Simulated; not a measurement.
Write a Python script for the program, Python API that makes a calculation of the dielectric tensor and Born charges of GaP, space group P6_3mc. Use: PBEsol, PAW, the default cutoff (420 eV here), 6×6×4 k-points, fixed occupations.

```
Ga P
1.0
     3.84172    0.00000    0.00000
    -1.92086    3.32703    0.00000
     0.00000    0.00000    6.33293
Ga P
2 2
Direct
  0.66667 0.33333 0.50005
  0.33333 0.66667 0.00005
  0.66667 0.33333 0.87395
  0.33333 0.66667 0.37395
```

`eps.py`
```python
'''Response of GaP to an electric field.'''

import dft as az
from ase import Atoms
import numpy as np


def main() -> None:
    atoms = Atoms(
        ['Ga', 'Ga', 'P', 'P'],
        scaled_positions=[
            [2 / 3, 1 / 3, 0.500054],
            [1 / 3, 2 / 3, 5.4e-05],
            [2 / 3, 1 / 3, 0.873946],
            [1 / 3, 2 / 3, 0.373946],
        ],
        cell=[
            [3.841719, 0.0, 0.0],
            [-1.920859, 3.327026, 0.0],
            [0.0, 0.0, 6.332933],
        ],
        pbc=True,
    )
    structure = az.Crystal.from_ase(atoms)

    # an insulator: whole occupations
    setup = (
        structure.calculation()
        .functional('PBEsol')
        .kpoints(6, 6, 4)
        .occupations('fixed')
        .dielectric()
    )
    out = setup.run(threads=1)
    response = out.dielectric
    eps = np.asarray(response.eps_inf)

    values = np.linalg.eigvalsh(eps)
    print('principal values of eps_inf:', np.round(values, 3))
    print('refractive indices:', np.round(np.sqrt(values), 3))
    for site, z in zip(out.lattice.sites, response.zstar_e):
        print(f'{site.symbol:2s} Z* trace/3 = {np.trace(z) / 3:+.3f} e')
    print(f'charge neutrality missed by {response.zstar_sum_residual_pre_e:.4f} e before the sum rule')


if __name__ == '__main__':
    main()
```

Running `python eps.py` prints:
```text
DeckWarning: basis.ecutwfc = 420 eV, auto-derived from the records' recommended cutoffs: set by Ga (normal level)
principal values of eps_inf: [10.279 10.279 10.703]
refractive indices: [3.206 3.206 3.271]
Ga Z* trace/3 = +2.063 e
Ga Z* trace/3 = +2.063 e
P  Z* trace/3 = -2.063 e
P  Z* trace/3 = -2.063 e
charge neutrality missed by 0.0034 e before the sum rule
```
(Warnings from the package without file and line.)

The Fermi level of a run with fixed occupations marks the highest occupied state on its mesh, not mid-gap. Averages over directions belong to no single polarisation, least of all in layered crystals. Pressure is positive in compression. The structure comes from a database of computed cells and needn't be a stable or known phase. This is the electronic (clamped-ion) response; a semilocal gap that is too small tends to raise it. The typed mesh is that of the SCF; the response is solved on denser meshes that the run picks. The whole script took 3.2 min on 1 thread of Arm Neoverse V2, with other jobs on the host, peak memory 1.6 GiB.
